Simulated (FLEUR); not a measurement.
# Pt (Im-3m) in FLEUR: a series of runs, part 2 of 2

FLEUR MaX-R8.1 (later development tree). The steps go on from the part before.

**4. Equation of state, LDA, 15.27 Å³/atom (volume scaled by 0.96)**

File inp.xml:

```xml
<?xml version="1.0" encoding="UTF-8" standalone="no"?>
<fleurInput fleurInputVersion="0.39">
   <comment>
      Pt                                                                                                  
   </comment>
   <calculationSetup>
      <cutoffs Kmax="4.17" Gmax="12.9" GmaxXC="12.9" numbands="0"/>
      <scfLoop itmax="60" minDistance="0.00001" maxIterBroyd="15" imix="Anderson" alpha="0.05" precondParam="0.0" spinf="2.0" sdNocoIR="T"/>
      <coreElectrons ctail="T" frcor="F" kcrel="0" coretail_lmax="0"/>
      <xcFunctional name="vwn" relativisticCorrections="F"/>
      <magnetism jspins="1"/>
      <soc l_soc="F" theta="0.0" phi="0.0" spav="F"/>
      <expertModes spex="0" secvar="F"/>
      <geometryOptimization l_f="F" forcealpha="1.0" forcemix="BFGS" epsdisp="0.00001" epsforce="0.00001"/>
      <ldaU l_linMix="F" mixParam="0.05" spinf="1.0"/>
   </calculationSetup>
   <cell>
      <bzIntegration valenceElectrons="18.0" mode="hist" fermiSmearingEnergy="0.00183747">
         <kPointListSelection listName="default-1"/>
         <!-- k-points included here -->
         <xi:include xmlns:xi="http://www.w3.org/2001/XInclude" href="kpts.xml"> </xi:include>
      </bzIntegration>
      <!-- symmetry operations included here -->
      <xi:include xmlns:xi="http://www.w3.org/2001/XInclude" href="sym.xml"> </xi:include>
      <bulkLattice scale="0.9864848297">
         <bravaisMatrix>
            <row-1>   -2.9937419211138119     2.9937419211138119     2.9937419211138119</row-1>
            <row-2>    2.9937419211138119    -2.9937419211138119     2.9937419211138119</row-2>
            <row-3>    2.9937419211138119     2.9937419211138119    -2.9937419211138119</row-3>
         </bravaisMatrix>
      </bulkLattice>
   </cell>
   <atomSpecies>
      <species name="Platinum (Pt)" element="Pt" atomicNumber="78">
         <mtSphere radius="2.35" gridPoints="793" logIncrement="0.017"/>
         <atomicCutoffs lmax="10" lnonsphr="10"/>
         <electronConfig flipSpins="F">
            <coreConfig>(1s1/2) (2s1/2) (2p1/2) (2p3/2) (3s1/2) (3p1/2) (3p3/2) (4s1/2) (3d3/2) (3d5/2) (4p1/2) (4p3/2) (4d3/2) (4d5/2) (4f5/2) (4f7/2)</coreConfig>
            <valenceConfig>(5s1/2) (5p1/2) (5p3/2) (6s1/2) (5d3/2) (5d5/2)</valenceConfig>
            <stateOccupation state="(6s1/2)" spinUp="0.500000" spinDown="0.500000"/>
            <stateOccupation state="(5d3/2)" spinUp="1.800000" spinDown="1.800000"/>
            <stateOccupation state="(5d5/2)" spinUp="2.700000" spinDown="2.700000"/>
         </electronConfig>
         <energyParameters s="6" p="6" d="5" f="5"/>
         <lo type="SCLO" l="0" n="5" eDeriv="0"/>
         <lo type="SCLO" l="1" n="5" eDeriv="0"/>
         <lo type="SCLO" l="1" n="5" eDeriv="1"/>
         <lo type="SCLO" l="2" n="5" eDeriv="2"/>
         <lo type="SCLO" l="3" n="5" eDeriv="2"/>
      </species>
   </atomSpecies>
   <atomGroups>
      <atomGroup species="Platinum (Pt)">
         <relPos label="                   1">.0000000000 .0000000000 .0000000000</relPos>
         <force calculate="T" relaxXYZ="TTT"/>
      </atomGroup>
   </atomGroups>
   <output dos="F" band="F" slice="F">
      <checks vchk="F" cdinf="F"/>
      <bandDOS minEnergy="-.5*Htr" maxEnergy="0.5*Htr" sigma="0.015" storeEVData="T"/>
      <vacuumDOS vacdos="F" integ="F" star="F" nstars="0" locx1="0.0" locy1="0.0" locx2="0.0" locy2="0.0" nstm="0" tworkf="0.0"/>
      <unfoldingBand unfoldBand="F" supercellX="1" supercellY="1" supercellZ="1"/>
      <plotting iplot="0" polar="F">
         <plot TwoD="T" vec1="  1.0  0.0  0.0" vec2="  0.0  1.0  0.0" vec3="  0.0  0.0  1.0" zero="  0.0  0.0  0.0" file="plot"/>
      </plotting>
      <chargeDensitySlicing numkpt="0" minEigenval="0.0" maxEigenval="0.0" nnne="0" pallst="F"/>
      <specialOutput eonly="F"/>
      <moessbauerParams electricFieldGradient="T" isomerShift="T" coreHyperfine="T" valenceHyperfine="T"/>
      <magneticCircularDichroism mcd="F" energyLo="-10.0" energyUp="0.0"/>
   </output>
  <!-- We include the file relax.xml here to enable relaxations (see documentation) -->
  <xi:include xmlns:xi="http://www.w3.org/2001/XInclude" href="relax.xml"> <xi:fallback/> </xi:include>
</fleurInput>
```

Command:

```sh
> inpgen -f crystal.txt -profile fastHighL
> # inp.xml edited to the form shown
> fleur_MPI
```

Wall time 19 s (1 thread of Arm Neoverse N1, shared host); peak memory 0.08 GiB.

Results (log left out):

| Quantity | Value |
| --- | --- |
| Free energy | -501682.2400 eV |
| Band gap on the k mesh | none (metal or under the smearing width) |
| Valence electrons inside the program's atomic spheres | Pt 15.97 (radii Pt 2.35 bohr) |

**5. Equation of state, LDA, 15.90 Å³/atom**

inp.xml: that of step 4 with these lines changed.

```diff
@@ -24,3 +24,3 @@
       <xi:include xmlns:xi="http://www.w3.org/2001/XInclude" href="sym.xml"> </xi:include>
-      <bulkLattice scale="0.9864848297">
+      <bulkLattice scale="1.0000000000">
          <bravaisMatrix>
```

Command:

```sh
> inpgen -f crystal.txt -profile fastHighL
> # inp.xml edited to the form shown
> fleur_MPI
```

It took 20 s on 1 thread of Arm Neoverse N1, shared host; peak memory 0.09 GiB.

The run converged. Its results:

```
Free energy                                           : -501682.1936 eV
Band gap on the k mesh                                : none (metal or under the smearing width)
Valence electrons inside the program's atomic spheres : Pt 15.91 (radii Pt 2.35 bohr)
```

**6. Equation of state, LDA, 16.54 Å³/atom (volume scaled by 1.04)**

inp.xml: that of step 5 with these lines changed.

```diff
@@ -24,3 +24,3 @@
       <xi:include xmlns:xi="http://www.w3.org/2001/XInclude" href="sym.xml"> </xi:include>
-      <bulkLattice scale="1.0000000000">
+      <bulkLattice scale="1.0131594038">
          <bravaisMatrix>
```

Potentials or basis: all-electron, FLAPW.

Command:

```sh
> inpgen -f crystal.txt -profile fastHighL
> # inp.xml edited to the form shown
> fleur_MPI
```

Wall time 21 s (1 thread of Arm Neoverse N1, shared host); peak memory 0.09 GiB.

The run converged. Its results:

* Free energy: -501682.1145 eV
* Band gap on the k mesh: none (metal or under the smearing width)
* Valence electrons inside the program's atomic spheres: Pt 15.86 (radii Pt 2.35 bohr)

**7. Equation of state, LDA, 16.86 Å³/atom (volume scaled by 1.06)**

inp.xml: that of step 6 with these lines changed.

```diff
@@ -24,3 +24,3 @@
       <xi:include xmlns:xi="http://www.w3.org/2001/XInclude" href="sym.xml"> </xi:include>
-      <bulkLattice scale="1.0131594038">
+      <bulkLattice scale="1.0196128224">
          <bravaisMatrix>
```

Command:

```sh
> inpgen -f crystal.txt -profile fastHighL
> # inp.xml edited to the form shown
> fleur_MPI
```

Run time: 21 s. Hardware: 1 thread of Arm Neoverse N1, shared host; peak memory 0.09 GiB.

It converged, with:

| Item | Value |
| --- | --- |
| Free energy | -501682.0650 eV |
| Band gap on the k mesh | none (metal or under the smearing width) |
| Valence electrons inside the program's atomic spheres | Pt 15.84 (radii Pt 2.35 bohr) |

**8. Equation of state, LDA**

No new run: the results of the series are fitted here.

What came out:

* Equilibrium volume: 14.90 Å³/atom (rough: see the caveat)
* Bulk modulus: 294 GPa (rough)

Energy against volume, from the lowest point:
| volume (Å³/atom) | energy (meV/atom) |
| --- | --- |
| 14.950 | 0.00 |
| 15.268 | 7.67 |
| 15.904 | 54.01 |
| 16.540 | 133.11 |
| 16.858 | 182.64 |

Caveat: the minimum lies near or beyond the end of the volumes run. Spin-orbit coupling is left out, which matters for the levels of Pt.
